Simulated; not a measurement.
Crystal: InBi.

```xyz
4
Lattice="4.9589 0.0000 0.0000 0.0000 4.9589 0.0000 0.0000 0.0000 4.8396" Properties=species:S:1:pos:R:3 pbc="T T T"
Bi    2.4794    0.0000    2.9434
Bi    0.0000    2.4794    1.8962
In    2.4794    2.4794    0.0000
In    0.0000    0.0000    0.0000
```

Program: an electronic-structure code. Alike in all runs: cell as given; smearing fermi-dirac 0.05 eV. Hardware: 2 threads of Arm Neoverse V1, with other jobs on the host.

Q: Order these runs on this cell by their wall time, lowest first.
A. task band structure; level r2SCAN; potentials or basis built-in PAW; spin SOC, no magnetisation; k mesh 6 × 6 × 6; cutoff (eV) 500; points for each segment of the path 14; mesh quality not flagged
B. task single point; level PBE; potentials or basis built-in PAW; spin off; k mesh 2 × 2 × 2; cutoff (eV) 420; mesh quality coarse
C. task band structure; level PBE; potentials or basis PseudoDojo standard (PBE files); spin off; k mesh 6 × 6 × 6; cutoff (eV) 952; points for each segment of the path 14; mesh quality not flagged

A: B (1.1 s), C (38 s), A (330 s).

Caveats: some runs use coarse meshes.
